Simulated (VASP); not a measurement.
# Te2Pt (Moncheite) (P-3m1) in VASP: equation of state

Aim: energy against volume of Te2Pt (Moncheite) in PBE, for its equilibrium volume and stiffness.

Program: VASP 6.6.1. These are calculated values, not measurements. Logs are shortened: lines on timing, memory, paths and dates and some standing lists are left out, and cuts for length are marked.

## Step 1: The crystal as given

The structure is trigonal, space group P-3m1 (No. 164). The conventional cell has a = 4.010 Å, b = 4.010 Å, c = 5.201 Å, α = 90.00°, β = 90.00°, γ = 120.00°. Pt (site symmetry -3m) is surrounded by 6 Te at 2.66 Å. Te (site symmetry 3m) is surrounded by 3 Pt at 2.66 Å.

## Step 2: Equation of state, PBE, 22.69 Å³/atom (volume scaled by 0.94)

INCAR

```
SYSTEM = Te2Pt
PREC     = Accurate       ! precision mode
ENCUT    = 520            ! plane-wave cutoff, eV
EDIFF    = 1E-7           ! SCF threshold, eV
ISMEAR   = -1             ! smearing method
SIGMA    = 0.05           ! smearing width, eV
LREAL    = .False.        ! projectors in reciprocal space
LASPH    = .True.         ! aspherical terms in the spheres
NELM     = 100            ! most SCF steps
ALGO     = Normal         ! electronic algorithm
ISIF     = 2              ! what is computed and relaxed
LWAVE    = .False.        ! write WAVECAR
LCHARG   = .False.        ! write CHGCAR
GGA      = PE             ! functional
NBANDS   = 18             ! bands
```

KPOINTS

```
regular mesh
0
Gamma
  8 8 5
  0 0 0
```

POSCAR

```
Te2Pt
1.0
    3.9281402959      0.0000000000      0.0000000000
   -1.9640701480      3.4018692859      0.0000000000
    0.0000000000      0.0000000000      5.0948273514
Pt Te
1 2
Direct
    0.0000000000      0.0000000000      0.0000000000
    0.6666666667      0.3333333333      0.7500000000
    0.3333333333      0.6666666667      0.2500000000
```

Potentials or basis: VASP PAW PBE potentials, release 64 (Pt, Te).

On the command line:

```console
> cat potpaw_PBE.64/Pt/POTCAR potpaw_PBE.64/Te/POTCAR > POTCAR
> mpirun -np 1 vasp_std > vasp.out
```

OUTCAR:

```text
SYSTEM = Te2Pt
   PREC = Accurate
   ENCUT = 520
   EDIFF = 1E-7
   ISMEAR = -1
   LREAL = .False.
   LASPH = .True.
   NELM = 100
   ISIF = 2
   GGA = PE

 ion  position               nearest neighbor table
   1  0.000  0.000  0.000-   2 2.60   3 2.60   2 2.60   3 2.60   2 2.60   3 2.60
   2  0.667  0.333  0.750-   1 2.60   1 2.60   1 2.60   3 3.41   3 3.41   3 3.41   3 3.41   3 3.41
                             3 3.41
   3  0.333  0.667  0.250-   1 2.60   1 2.60   1 2.60   2 3.41   2 3.41   2 3.41   2 3.41   2 3.41
                             2 3.41

  LATTYP: Found a hexagonal cell.
 ALAT       =     3.9281402959
 C/A-ratio  =     1.2970074813

  Lattice vectors:

 A1 = (   3.9281402959,   0.0000000000,   0.0000000000)
 A2 = (  -1.9640701480,   3.4018692859,   0.0000000000)
 A3 = (   0.0000000000,   0.0000000000,   5.0948273514)

Analysis of symmetry for initial positions (statically):
=====================================================================
 Subroutine PRICEL returns:
 Original cell was already a primitive cell.

 Routine SETGRP: Setting up the symmetry group for a
 hexagonal supercell.

 Subroutine GETGRP returns: Found 12 space group operations
 (whereof 12 operations were pure point group operations)
 out of a pool of 24 trial point group operations.

The static configuration has the point symmetry D_3d.

Analysis of symmetry for dynamics (positions and initial velocities):
=====================================================================
 Subroutine PRICEL returns:
 Original cell was already a primitive cell.

 Routine SETGRP: Setting up the symmetry group for a
 hexagonal supercell.

 Subroutine GETGRP returns: Found 12 space group operations
 (whereof 12 operations were pure point group operations)
 out of a pool of 24 trial point group operations.

The dynamic configuration has the point symmetry D_3d.

 Subroutine INISYM returns: Found 12 space group operations
 (whereof 12 operations are pure point group operations),
 and found     1 'primitive' translations

----------------------------------------------------------------------------------------

                                     Primitive cell

  volume of cell :      68.0823

  direct lattice vectors                    reciprocal lattice vectors
     3.928140296  0.000000000  0.000000000     0.254573392  0.146978016  0.000000000
    -1.964070148  3.401869286  0.000000000     0.000000000  0.293956033  0.000000000
     0.000000000  0.000000000  5.094827351     0.000000000  0.000000000  0.196277505

  length of vectors
     3.928140296  3.928140296  5.094827351     0.293956033  0.293956033  0.196277505

  position of ions in fractional coordinates (direct lattice)
     0.000000000  0.000000000  0.000000000
     0.666666667  0.333333333  0.750000000
     0.333333333  0.666666667  0.250000000

  ion indices of the primitive-cell ions
   primitive index   ion index
                 1           1
                 2           2
                 3           3

----------------------------------------------------------------------------------------

 KPOINTS: regular mesh

Automatic generation of k-mesh.
 Grid dimensions read from file:
 generate k-points for:    8    8    5

 Generating k-lattice:

  Cartesian coordinates                     Fractional coordinates (reciprocal lattice)
     0.031821674  0.018372252  0.000000000     0.125000000 -0.000000000  0.000000000
     0.000000000  0.036744504  0.000000000     0.000000000  0.125000000  0.000000000
     0.000000000  0.000000000  0.039255501     0.000000000  0.000000000  0.200000000

  Length of vectors
     0.036744504  0.036744504  0.039255501

  Shift w.r.t. Gamma in fractional coordinates (k-lattice)
     0.000000000  0.000000000  0.000000000

 Subroutine IBZKPT returns following result:
 ===========================================

 Found     40 irreducible k-points:

 Following reciprocal coordinates:
            Coordinates               Weight
  0.000000  0.000000  0.000000      1.000000
  0.125000  0.000000  0.000000      6.000000
  0.250000  0.000000  0.000000      6.000000
  0.375000 -0.000000  0.000000      6.000000
  0.500000  0.000000  0.000000      3.000000
  0.125000  0.125000  0.000000      6.000000
[... 32 lines left out ...]
  0.250000  0.250000  0.400000     12.000000
  0.375000  0.250000  0.400000     12.000000
   k-points           NKPTS =     40   k-points in BZ     NKDIM =     40   number of bands    NBANDS=     18
   number of dos      NEDOS =    301   number of ions     NIONS =      3
   total plane-waves  NPLWV =  36000
   dimension x,y,z NGX =    30 NGY =   30 NGZ =   40
   dimension x,y,z NGXF=    60 NGYF=   60 NGZF=   80
   ions per type =               1   2
   NGX,Y,Z   is equivalent  to a cutoff of  12.70, 12.70, 13.05 a.u.
   NGXF,Y,Z  is equivalent  to a cutoff of  25.39, 25.39, 26.10 a.u.
 SYSTEM =  Te2Pt
   PREC   = accura    normal or accurate (medium, high low for compatibility)
[... 85 lines left out ...]

 k-point     4 :       0.3750   -0.0000    0.0000
  band No.  band energies     occupation
      1      -3.4057      2.00000
      2      -1.8903      2.00000
      3       3.0169      2.00000
      4       4.0225      2.00000
      5       4.1515      2.00000
      6       4.8459      2.00000
[... 10 lines left out ...]
     17      15.9590      0.00000
     18      18.4870      0.00000

 k-point     5 :       0.5000    0.0000    0.0000
  band No.  band energies     occupation
      1      -2.6816      2.00000
      2      -2.4211      2.00000
      3       2.4923      2.00000
      4       4.1168      2.00000
      5       4.4705      2.00000
      6       5.7406      2.00000
[... 10 lines left out ...]
     17      15.8026      0.00000
     18      20.4769      0.00000

 k-point     6 :       0.1250    0.1250    0.0000
  band No.  band energies     occupation
      1      -4.3878      2.00000
      2      -1.3148      2.00000
      3       3.0840      2.00000
      4       3.6577      2.00000
      5       3.7523      2.00000
      6       5.0694      2.00000
[... 10 lines left out ...]
     17      17.4105      0.00000
     18      17.8057      0.00000

 k-point     7 :       0.2500    0.1250    0.0000
  band No.  band energies     occupation
      1      -3.7073      2.00000
      2      -1.6821      2.00000
      3       3.5307      2.00000
      4       3.7568      2.00000
      5       4.0909      2.00000
      6       4.3525      2.00000
[... 10 lines left out ...]
     17      17.1379      0.00000
     18      17.9095      0.00000

 k-point     8 :       0.3750    0.1250    0.0000
  band No.  band energies     occupation
      1      -2.9001      2.00000
      2      -2.1505      2.00000
      3       2.6866      2.00000
      4       3.9324      2.00000
      5       4.4265      2.00000
      6       4.8141      2.00000
[... 10 lines left out ...]
     17      17.7556      0.00000
     18      18.4750      0.00000
[... 565 lines left out ...]
     17      17.0517      0.00000
     18      18.1196      0.00000

 k-point    36 :      -0.1250    0.3750    0.4000
  band No.  band energies     occupation
      1      -3.2058      2.00000
      2      -2.2915      2.00000
      3       2.7418      2.00000
      4       3.3834      2.00000
      5       4.0714      2.00000
      6       5.0440      2.00000
[... 10 lines left out ...]
     17      17.4746      0.00000
     18      18.5851      0.00000

 k-point    37 :       0.3750    0.1250    0.4000
  band No.  band energies     occupation
      1      -2.4838      2.00000
      2      -2.4035      2.00000
      3       2.3438      2.00000
      4       3.4080      2.00000
      5       4.2763      2.00000
      6       4.7301      2.00000
[... 10 lines left out ...]
     17      18.2019      0.00000
     18      18.3910      0.00000

 k-point    38 :      -0.1250    0.5000    0.4000
  band No.  band energies     occupation
      1      -2.7073      2.00000
      2      -2.1252      2.00000
      3       2.1840      2.00000
      4       3.3399      2.00000
      5       4.0940      2.00000
      6       5.1299      2.00000
[... 10 lines left out ...]
     17      17.9895      0.00000
     18      18.7931      0.00000

 k-point    39 :       0.2500    0.2500    0.4000
  band No.  band energies     occupation
      1      -2.6240      2.00000
      2      -2.2695      2.00000
      3       2.8383      2.00000
      4       2.9973      2.00000
      5       4.1720      2.00000
      6       4.8425      2.00000
[... 10 lines left out ...]
     17      17.4618      0.00000
     18      18.0984      0.00000

 k-point    40 :       0.3750    0.2500    0.4000
  band No.  band energies     occupation
      1      -2.3702      2.00000
      2      -2.2182      2.00000
      3       2.6345      2.00000
      4       3.2259      2.00000
      5       3.7237      2.00000
      6       4.9748      2.00000
[... 10 lines left out ...]
     17      17.4527      0.00000
     18      18.1171      0.00000

------------------------ aborting loop because EDIFF is reached ----------------------------------------

  FORCE on cell =-STRESS in cart. coord.  units (eV):
  Direction    XX          YY          ZZ          XY          YZ          ZX
  --------------------------------------------------------------------------------------
  -------------------------------------------------------------------------------------
  Total        8.3022425      8.3022425      6.2189954     -0.0000000      0.0000000     -0.0000000
  in kB      195.3763134    195.3763134    146.3513514     -0.0000000      0.0000000     -0.0000000
  external PRESSURE =     179.0346594 kB  Pullay stress =       0.0000000 kB

 VOLUME and BASIS-vectors are now :
 -----------------------------------------------------------------------------
  energy-cutoff  :      520.00
  volume of cell :       68.08
      direct lattice vectors                 reciprocal lattice vectors
     3.928140296  0.000000000  0.000000000     0.254573392  0.146978016  0.000000000
    -1.964070148  3.401869286  0.000000000     0.000000000  0.293956033  0.000000000
     0.000000000  0.000000000  5.094827351     0.000000000  0.000000000  0.196277505

 POSITION                                       TOTAL-FORCE (eV/Angst)
 -----------------------------------------------------------------------------------
      0.00000      0.00000      0.00000         0.000000      0.000000      0.000000
      1.96407      1.13396      3.82112         0.000000      0.000000     -1.841396
     -0.00000      2.26791      1.27371        -0.000000      0.000000      1.841396
 -----------------------------------------------------------------------------------
    total drift:                                0.000000      0.000000     -0.000000

  FREE ENERGIE OF THE ION-ELECTRON SYSTEM (eV)
  ---------------------------------------------------
  free  energy   TOTEN  =       -13.0803570811 eV

  energy  without entropy=      -13.0660733177  energy(sigma->0) =      -13.07321520
```

It took 30 s on 1 thread of Intel Xeon 6975P-C (Granite Rapids), shared host; peak memory 0.19 GiB.

Results:

* Free energy: -13.0804 eV
* Pressure: 17.9 GPa
* Largest force: 1.841 eV/Å
* Band gap on the k mesh: none (metal or under the smearing width)

Caveat: forces of over 1 eV/Å show positions far from the minimum, so gaps and moduli don't describe the material at rest.

## Step 3: Equation of state, PBE, 23.18 Å³/atom (volume scaled by 0.96)

INCAR

```
ALGO = Normal
EDIFF = 1E-7
ENCUT = 520
GGA = PE
ISIF = 2
ISMEAR = -1
LASPH = T
LCHARG = F
LREAL = F
LWAVE = F
NBANDS = 18
NELM = 60
PREC = Accurate
SIGMA = 0.05
```

KPOINTS

```
k-points
0
Gamma
  8 8 5
```

POSCAR

```
Te2Pt
1.0
    3.9558041672      0.0000000000      0.0000000000
   -1.9779020836      3.4258269012      0.0000000000
    0.0000000000      0.0000000000      5.1307075994
Pt Te
1 2
Direct
    0.0000000000      0.0000000000      0.0000000000
    0.6666666667      0.3333333333      0.7500000000
    0.3333333333      0.6666666667      0.2500000000
```

Potentials or basis: VASP PAW PBE potentials, release 64 (Pt, Te).

On the command line:

```console
> cat potpaw_PBE.64/Pt/POTCAR potpaw_PBE.64/Te/POTCAR > POTCAR
> mpirun -np 1 vasp_std > vasp.out
```

Wall time 32 s (1 thread of Intel Xeon 6975P-C (Granite Rapids), shared host); peak memory 0.2 GiB.

The run converged. Its results:

```
Free energy            : -13.2263 eV
Pressure               : 14.4 GPa
Largest force          : 1.531 eV/Å
Band gap on the k mesh : none (metal or under the smearing width)
```

Caveat: forces of over 1 eV/Å show positions far from the minimum, so gaps and moduli don't describe the material at rest.

## Step 4: Equation of state, PBE, 23.66 Å³/atom (volume scaled by 0.98)

INCAR

```
  ALGO = Normal
  EDIFF = 1E-7
  ENCUT = 520
  GGA = PE
  ISIF = 2
  ISMEAR = -1
  LASPH = True
  LCHARG = False
  LREAL = False
  LWAVE = False
  NBANDS = 18
  NELM = 100
  PREC = Accurate
  SIGMA = 0.05
```

KPOINTS is that of step 3.

POSCAR

```
Te2Pt
1.0
    3.9830864374      0.0000000000      0.0000000000
   -1.9915432187      3.4494540403      0.0000000000
    0.0000000000      0.0000000000      5.1660929080
Pt Te
1 2
Direct
    0.0000000000      0.0000000000      0.0000000000
    0.6666666667      0.3333333333      0.7500000000
    0.3333333333      0.6666666667      0.2500000000
```

On the command line:

```console
> cat potpaw_PBE.64/Pt/POTCAR potpaw_PBE.64/Te/POTCAR > POTCAR
> mpirun -np 1 vasp_std > vasp.out
```

It took 34 s on 1 thread of Intel Xeon 6975P-C (Granite Rapids), shared host; peak memory 0.2 GiB.

The run converged. Its results:

* Free energy: -13.3422 eV
* Pressure: 11.3 GPa
* Largest force: 1.247 eV/Å
* Band gap on the k mesh: none (metal or under the smearing width)

Caveat: forces of over 1 eV/Å show positions far from the minimum, so gaps and moduli don't describe the material at rest.

## Step 5: Equation of state, PBE, 24.63 Å³/atom (volume scaled by 1.02)

INCAR

```
SYSTEM = Te2Pt
ALGO = Normal
EDIFF = 1E-7
ENCUT = 520
GGA = PE
ISIF = 2
ISMEAR = -1
LASPH = .TRUE.
LCHARG = .FALSE.
LREAL = .FALSE.
LWAVE = .FALSE.
NBANDS = 18
NELM = 80
PREC = Accurate
SIGMA = 0.05
```

KPOINTS

```
k-points
0
G
  8 8 5
  0 0 0
```

POSCAR

```
Te2Pt
1.0
    4.0365570653      0.0000000000      0.0000000000
   -2.0182785327      3.4957609624      0.0000000000
    0.0000000000      0.0000000000      5.2354447124
Pt Te
1 2
Direct
    0.0000000000      0.0000000000      0.0000000000
    0.6666666667      0.3333333333      0.7500000000
    0.3333333333      0.6666666667      0.2500000000
```

On the command line:

```console
> cat potpaw_PBE.64/Pt/POTCAR potpaw_PBE.64/Te/POTCAR > POTCAR
> mpirun -np 1 vasp_std > vasp.out
```

It took 30 s on 1 thread of Intel Xeon 6975P-C (Granite Rapids), shared host; peak memory 0.2 GiB.

It converged, with:

```
Free energy            : -13.4961 eV
Pressure               : 5.9 GPa
Largest force          : 0.747 eV/Å
Band gap on the k mesh : none (metal or under the smearing width)
```

## Step 6: Equation of state, PBE, 25.11 Å³/atom (volume scaled by 1.04)

INCAR

```
PREC = Accurate ; ENCUT = 520
EDIFF = 1E-7 ; ISMEAR = -1
SIGMA = 0.05 ; LREAL = F
LASPH = T ; NELM = 80
ALGO = Normal ; ISIF = 2
LWAVE = F ; LCHARG = F
GGA = PE ; NBANDS = 18
```

KPOINTS

```
Automatic mesh
0
Gamma
  8 8 5
```

POSCAR

```
Te2Pt
1.0
    4.0627692093      0.0000000000      0.0000000000
   -2.0313846047      3.5184613450      0.0000000000
    0.0000000000      0.0000000000      5.2694420593
Pt Te
1 2
Direct
    0.0000000000      0.0000000000      0.0000000000
    0.6666666667      0.3333333333      0.7500000000
    0.3333333333      0.6666666667      0.2500000000
```

Potentials or basis: VASP PAW PBE potentials, release 64 (Pt, Te).

On the command line:

```console
> cat potpaw_PBE.64/Pt/POTCAR potpaw_PBE.64/Te/POTCAR > POTCAR
> mpirun -np 1 vasp_std > vasp.out
```

Run time: 31 s. Hardware: 1 thread of Intel Xeon 6975P-C (Granite Rapids), shared host; peak memory 0.2 GiB.

Results (log left out):

| Item | Value |
| --- | --- |
| Free energy | -13.5395 eV |
| Pressure | 3.7 GPa |
| Largest force | 0.527 eV/Å |
| Band gap on the k mesh | none (metal or under the smearing width) |

## Step 7: Equation of state, PBE, 25.59 Å³/atom (volume scaled by 1.06)

INCAR

```
ALGO = Normal
EDIFF = 1E-7
ENCUT = 520
GGA = PE
ISIF = 2
ISMEAR = -1
LASPH = T
LCHARG = F
LREAL = F
LWAVE = F
NBANDS = 18
NELM = 60
PREC = Accurate
SIGMA = 0.05
```

KPOINTS

```
k-points
0
Gamma
  8 8 5
```

POSCAR

```
Te2Pt
1.0
    4.0886474179      0.0000000000      0.0000000000
   -2.0443237090      3.5408725311      0.0000000000
    0.0000000000      0.0000000000      5.3030062894
Pt Te
1 2
Direct
    0.0000000000      0.0000000000      0.0000000000
    0.6666666667      0.3333333333      0.7500000000
    0.3333333333      0.6666666667      0.2500000000
```

On the command line:

```console
> cat potpaw_PBE.64/Pt/POTCAR potpaw_PBE.64/Te/POTCAR > POTCAR
> mpirun -np 1 vasp_std > vasp.out
```

Wall time 40 s (1 thread of Intel Xeon 6975P-C (Granite Rapids), shared host); peak memory 0.2 GiB.

It converged, with:

| Quantity | Value |
| --- | --- |
| Free energy | -13.5637 eV |
| Pressure | 1.7 GPa |
| Largest force | 0.327 eV/Å |
| Band gap on the k mesh | none (metal or under the smearing width) |

## Step 8: Equation of state, PBE

Potentials or basis: VASP PAW PBE potentials, release 64 (Pt, Te).

This step only gathers the single runs of the series.

What came out:

```
Equilibrium volume                        : 26.04 Å³/atom (rough: see the caveat)
Bulk modulus at fixed shape and positions : 93 GPa (rough)
```

Energy against volume, from the lowest point:
```csv
volume (Å³/atom),energy (meV/atom)
22.694,161.12
23.177,112.47
23.660,73.84
24.143,44.17
24.626,22.52
25.108,8.05
25.591,0.00
```

Caveat: the minimum lies near or beyond the end of the volumes run; the cell was scaled at fixed shape and fractional positions, which overstates the stiffness of a crystal with free parameters, most of all of layers and chains.
